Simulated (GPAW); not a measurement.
Set up this calculation in GPAW 26.7.0, as an ASE script.

```
Task                : single point
Functional          : PBEsol
Potentials or basis : PAW data sets generated in the run's folder for this functional
Cutoff              : 800 eV
Basis               : pw
k mesh              : 10 × 10 × 2
Occupations         : fermi-dirac, width 0.05 eV
Spin                : no spin polarisation
Maxiter             : 150
```

Crystal: Ti2GeC.

```
Ge Ti C
1.0
     3.08729    0.00000    0.00000
    -1.54365    2.67367    0.00000
     0.00000    0.00000   12.91561
Ge Ti C
2 4 2
Direct
  0.33333 0.66667 0.75000
  0.66667 0.33333 0.25000
  0.66667 0.33333 0.91066
  0.33333 0.66667 0.08934
  0.33333 0.66667 0.41066
  0.66667 0.33333 0.58934
  0.00000 0.00000 0.00000
  0.00000 0.00000 0.50000
```

The cell is a database's computed one.

One way to write it, as run:

run.py

```python
from ase import Atoms
from ase.dft.bandgap import bandgap
from ase.io import write
from ase.units import Bohr, GPa
from gpaw import GPAW, PW, setup_paths
from gpaw.elf import elf_from_dft_calculation

setup_paths.insert(0, '.')

atoms = Atoms(['Ge', 'Ge', 'Ti', 'Ti', 'Ti', 'Ti', 'C', 'C'],
              cell=[[3.0872933698, 0.0, 0.0],
                    [-1.5436466849, 2.6736744872, 0.0],
                    [0.0, 0.0, 12.91561085]],
              scaled_positions=[[0.3333333333, 0.6666666667, 0.75],
                                [0.6666666667, 0.3333333333, 0.25],
                                [0.6666666667, 0.3333333333, 0.91065908],
                                [0.3333333333, 0.6666666667, 0.08934092],
                                [0.3333333333, 0.6666666667, 0.41065908],
                                [0.6666666667, 0.3333333333, 0.58934092],
                                [0.0, 0.0, 0.0],
                                [0.0, 0.0, 0.5]],
              pbc=True)

calc = GPAW(mode=PW(800),
            xc='PBEsol',
            kpts={'size': (10, 10, 2), 'gamma': True},
            occupations={'name': 'fermi-dirac', 'width': 0.05},
            nbands=58,
            convergence={'density': 1e-05, 'energy': 1e-05},
            maxiter=150,
            txt='gpaw.txt')
atoms.calc = calc
energy = atoms.get_potential_energy()
forces = atoms.get_forces()
stress = atoms.get_stress()
calc.write('gs.gpw')
write('result.traj', atoms)
print(f'Energy: {energy:.6f} eV')
print('Forces (eV/A):')
print(forces.round(4))
print('Stress (GPa):', (stress / GPa).round(3))
print('Fermi level:', round(calc.get_fermi_level(), 4), 'eV')
print(f'Gap: {bandgap(calc)[0]:.4f} eV, direct: {bandgap(calc, direct=True)[0]:.4f} eV')

# fields on the real-space grid
write('density.cube', atoms, data=calc.get_pseudo_density() * Bohr**3)
write('potential.cube', atoms, data=calc.get_electrostatic_potential())
write('elf.cube', atoms, data=elf_from_dft_calculation(calc).data)
```

Potentials or basis: PAW data sets generated in the run's folder for this functional, pw.

Command:

```sh
$ gpaw-setup -f PBEsol C Ge Ti
$ OMP_NUM_THREADS=1 python run.py
```

It gave:

The pressure is -3.9 GPa and the largest force is 0.217 eV/Å. The band gap on the k mesh is none (metal or under the smearing width).

Run time: 3.1 min on 1 thread of Arm Neoverse V2, on a shared host, peak memory 0.41 GiB.
